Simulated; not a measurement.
# ZnS: experiment and calculation

**Experimental background.**

A printed reference work, data compilation reports, for a bulk crystal of ZnS at 300 K: lattice constant c 6.2576 Å.

A printed reference work, monograph reports, for a bulk crystal of ZnS at 4 K: band gap 3.911 eV (direct).

How close the calculation comes is told below.

Computed with an electronic-structure code, DFT PBE, scalar-relativistic, plane waves, PAW.

Settings: cutoff 420 eV, Γ-centred mesh 12×12×2 on the computed 12-atom cell, Gaussian smearing of 0.02 eV; no spin polarisation.

Relaxed structure, symmetry kept:

```cif
data_structure
_symmetry_space_group_name_H-M 'P6_3mc'
_symmetry_Int_Tables_number 186
_cell_length_a 3.8470
_cell_length_b 3.8470
_cell_length_c 18.8731
_cell_angle_alpha 90.000
_cell_angle_beta 90.000
_cell_angle_gamma 120.000
_cell_volume 241.89
loop_
_atom_site_label
_atom_site_type_symbol
_atom_site_symmetry_multiplicity
_atom_site_Wyckoff_symbol
_atom_site_fract_x
_atom_site_fract_y
_atom_site_fract_z
_atom_site_occupancy
Zn1 Zn 2 a 0.00000 0.00000 0.00003 1
Zn2 Zn 2 b 0.33333 0.66667 0.16679 1
Zn3 Zn 2 b 0.66667 0.33333 0.33327 1
S1 S 2 a 0.00000 0.00000 0.12511 1
S2 S 2 b 0.33333 0.66667 0.29164 1
S3 S 2 b 0.66667 0.33333 0.45815 1
```

```
Space group                                                                                                                                 : P6_3mc (No. 186)
Volume per atom                                                                                                                             : 20.16 Å³
Formation energy from the elements' standard states (uncorrected)                                                                           : -0.821 eV/atom
Kohn–Sham band gap                                                                                                                          : 2.04 eV, direct at Γ
Löwdin character of the top 1 eV of the valence band                                                                                        : S 3p 88 %, Zn 3d 9 %
Löwdin character of the lowest 1 eV of the conduction band                                                                                  : Zn 4s 57 %, S 3s 26 %, S 3p 15 %
Electron masses at the edge by Cartesian direction of the standard setting (m_e; degenerate bands sorted by energy; no spin-orbit coupling) : x: 0.17; y: 0.17; z: 0.16
Hole masses at the edge by Cartesian direction of the standard setting (m_e; degenerate bands sorted by energy; no spin-orbit coupling)     : x: 0.17, 1.6, 1.4; y: 0.17, 1.7, 1.4; z: 1.6, 1.6, 0.14
Bulk modulus                                                                                                                                : 69 GPa
Its pressure derivative                                                                                                                     : 4.4
```

A measured lattice constant c of ZnS is 6.2576 Å (300 K; a printed reference work, data compilation); the calculated 18.873 Å misses it by +201.6 %. So large a difference can come from the functional (as between layers that it hardly binds), but also from another choice of axes, another phase or a misread value. The measured c of this compound is far from this cell's, so the row may belong to another stacking. The calculation is for 0 K without zero-point motion. A measured band gap of ZnS is 3.911 eV (direct; 4 K; a printed reference work, monograph); the calculated 2.04 eV misses it by -1.87 eV. Kohn–Sham gaps of semilocal functionals fall short of measured ones as a rule.

Cost: 11 runs of about 48 core-minutes in all, on Intel Xeon Processor @ 2.50GHz (Skylake/Cascade Lake) (shared hosts).